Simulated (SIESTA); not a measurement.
## SiO2 in SIESTA: convergence with Tolerance

Crystal: SiO2.

```
CELL_PARAMETERS angstrom
-2.47729 2.47729 3.65567
2.47729 -2.47729 3.65567
2.47729 2.47729 -3.65567
ATOMIC_POSITIONS crystal
Si 0.74618 0.24992 0.50364
Si 0.00524 0.99513 0.00944
O 0.87470 0.03536 0.65694
O 0.78566 0.13328 0.16771
O 0.96721 0.61505 0.83692
O 0.38207 0.22429 0.35237
```

The cell comes from a database or a generator and needn't be the stable form of this composition.

The cell isn't the ideal one: atoms moved at random, drawn with an rms of 0.05 Å.

```yaml
Program: SIESTA 5.4.2
Task: single point
Functional: PBEsol
Potentials_or_basis: PseudoDojo 0.4 standard (PBEsol files)
Basis: DZP (energy shift 0.003 Ry)
Grid_cutoff: 800 Ry
Energy_shift: 0.003 Ry
k_mesh: 6 × 6 × 6
Occupations: fermi-dirac, width 0.05 eV
Spin: no spin polarisation
```

These are the settings of the first run; the series varies Tolerance, with any setting tied to it.

Hardware: 1 thread of AMD EPYC 7R43 64-Core Processor (Zen 3), with other jobs on the host.

The values tried are 0.1, 0.01, 0.001, 0.0001, 1e-05, 1e-06, loosest first. From which on does the pressure stay within 0.1 GPa of the tightest run that finished?

From 0.01 on.

```tsv
Tolerance	energy less the tightest run, at zero smearing (meV/atom)	pressure (GPa)	largest force (eV/Å)	SCF cycles	CPU time (s)	peak memory (GiB)
0.1	0.55	6.54	2.847	3	55	0.43
0.01	0.04	6.34	2.842	5	68	0.43
0.001	0.00	6.28	2.840	8	84	0.44
0.0001	0.00	6.27	2.840	9	88	0.44
1e-05	0.00	6.28	2.840	11	110	0.44
1e-06	0.00	6.28	2.840	12	100	0.44
```

Against the tightest run, the energy stays within 1 meV/atom from 0.1 on; the largest force stays within 0.005 eV/Å from 0.01 on. The tightest run that finished is the yardstick and may itself not be fully converged.

Caveat, for the tightest run too: the basis of atomic orbitals isn't converged, which shifts pressures, moduli and gaps.
